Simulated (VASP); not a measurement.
Here is a VASP 6.6.1 calculation.

File INCAR:

```
SYSTEM = CoO
  PREC = Accurate
  ENCUT = 520
  EDIFF = 1E-7
  ISMEAR = 0
  SIGMA = 0.05
  LREAL = .False.
  LASPH = .True.
  NELM = 120
  ALGO = Normal
  ISIF = 2
  LWAVE = .False.
  LCHARG = .False.
  ISPIN = 2
  MAGMOM = 0 0
  LORBIT = 11
  LMAXMIX = 4
  LDAU = .True.
  LDAUTYPE = 2
  LDAUL = 2 -1
  LDAUU = 7 0
  LDAUJ = 0 0
  LDAUPRINT = 1
  GGA = CA
```

The input KPOINTS:

```
Automatic mesh
0
Gamma
  9 9 9
  0 0 0
```

File POSCAR:

```
CoO
1.0
   -1.5080004400      1.5080004400      2.1072503600
    1.5080004400     -1.5080004400      2.1072503600
    1.5080004400      1.5080004400     -2.1072503600
Co O
1 1
Direct
    0.0000000000      0.0000000000      0.0000000000
    0.5000000000      0.5000000000      0.0000000000
```

Potentials or basis: VASP PAW LDA potentials, release 64 (Co, O).

Command:

```bash
$ cat potpaw_LDA.64/Co/POTCAR potpaw_LDA.64/O/POTCAR > POTCAR
$ mpirun -np 1 vasp_std > vasp.out
```

Q: What does it give for the pressure?

A: -36.3 GPa.

Q: Predict the band gap on the k mesh.

A: None (metal or under the smearing width).

Eigenvalues of the final occupation matrices:
```
    site  spin  trace               eigenvalues
site 1 d     1   3.72  0.39 0.41 0.97 0.97 0.97
site 1 d     2   3.72  0.39 0.41 0.97 0.97 0.97
```

Caveat: the pressure on the cell as given is tens of GPa.

Cost: the LDA+U single point behind this (2 atoms in its input) took 44 s (wall time) on one MPI rank of Intel Xeon Platinum 8375C (Ice Lake). The host was shared with other jobs.
